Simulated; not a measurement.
**TiSi: tests of the settings**

The task here is to estimate one member of a computed series from the others.

Computed with an electronic-structure code (DFT PBEsol, scalar-relativistic, plane waves, PAW, unless a step's input says otherwise).

### Starting point

Symmetry: Amm2, No. 38, orthorhombic system. Conventional cell: a = 3.799 Å, b = 3.613 Å, c = 4.279 Å, α = 90.00°, β = 90.00°, γ = 90.00°. Around Ti (site symmetry mm2) lie 8 Si at 2.62 to 2.90 Å and 4 Ti at 2.80 Å. Si (site symmetry mm2) is surrounded by 8 Ti at 2.62 to 2.90 Å.

As a file:

```xyz
2
Lattice="3.7989 0.0000 0.0000 0.0000 1.8067 2.1395 0.0000 -1.8067 2.1395" Properties=species:S:1:pos:R:3 pbc="T T T"
Ti    0.0000    0.0000    0.1919
Si    1.8995    0.0000    2.3819
```

The structure comes from the Materials Project (structure only); it is used as listed.

### The base input

The input, input.yaml:

```yaml
crystal:
  lattice:
    - [3.798949, 0.0, 0.0]
    - [0.0, 1.806697, 2.139481]
    - [0.0, -1.806697, 2.139481]
  atoms:
    - { symbol: Ti, position: [0.0, 0.044836, 0.044836] }
    - { symbol: Si, position: [0.5, 0.556664, 0.556664] }
basis:
  ecutwfc: 420
kpoints:
  mp_grid: { grid: [12, 16, 16] }
hamiltonian:
  xc: pbesol
scf:
  occupations: { method: gaussian, width: 0.1 }
output:
  forces: true
  stress: true
  eigenvalues: true
  populations: true
```

Its results, from an earlier run: -1548.3061 eV/atom at zero smearing, pressure -4.46 GPa, largest force 0.036 eV/Å, no gap on the mesh, in 6 SCF cycles and 24 s.

The first run:

The input, input.yaml:

```yaml
crystal:
  lattice:
    - [3.798949, 0.0, 0.0]
    - [0.0, 1.806697, 2.139481]
    - [0.0, -1.806697, 2.139481]
  atoms:
    - { symbol: Ti, position: [0.0, 0.044836, 0.044836] }
    - { symbol: Si, position: [0.5, 0.556664, 0.556664] }
basis:
  ecutwfc: 420
kpoints:
  mp_grid: { grid: [1, 1, 1] }
hamiltonian:
  xc: pbesol
scf:
  occupations: { method: gaussian, width: 0.1 }
output:
  forces: true
  stress: true
  eigenvalues: true
```

Run with:

```bash
$ dft run input.yaml --threads 1 --pin off --max-ram 2560MiB --backend cpu --events-out ev --progress --plain --runs-dir out
```

Steps of the session up to this table: K-point mesh: 1×1×1; K-point mesh: 2×2×2; K-point mesh: 4×4×4; K-point mesh set to 4×6×6; K-point mesh set to 6×6×6; K-point mesh set to 6×8×8; K-point mesh: 8×10×10; K-point mesh: 10×12×12; K-point mesh set to 10×14×14; K-point mesh set to 16×22×22; K-point mesh set to 18×24×24.

One of the session's tables, all rows but one given; the rest of the session is left out.

It belongs to the step «The sweep of the k-point mesh side by side». 

| mesh | pressure (GPa) | largest change of a force component (eV/Å) |
| --- | --- | --- |
| 1×1×1 | -14.41 | 0.221 |
| 2×2×2 | -7.08 | 0.021 |
| 4×4×4 | -4.88 | 0.026 |
| 4×6×6 | -4.57 | 0.000 |
| 6×6×6 | ? | ? |
| 6×8×8 | -4.28 | 0.006 |
| 8×10×10 | -4.49 | 0.007 |
| 10×12×12 | -4.49 | 0.007 |
| 10×14×14 | -4.37 | 0.000 |
| 12×16×16 | -4.46 | 0.000 |
| 16×22×22 | -4.45 | 0.001 |
| 18×24×24 | -4.45 | 0.000 |

**Question.** Estimate the row for 6×6×6.

**Answer.** pressure (GPa): -4.34; largest change of a force component (eV/Å): 0.006. In the column «pressure (GPa)» it lies between 10×14×14 (-4.37) and 6×8×8 (-4.28).

Limits of these values: The error changes sign along the series, since a k mesh isn't variational, and a metal needs dense meshes to resolve its Fermi surface.

Time and hardware: 12 of the runs behind this (PBEsol single point; inputs of 2 atoms) needed 0.59 to 53 s of wall time each (median 4.3 s), on one thread of Intel Xeon at 2.7 GHz. The hosts were shared, and the program was a development build.
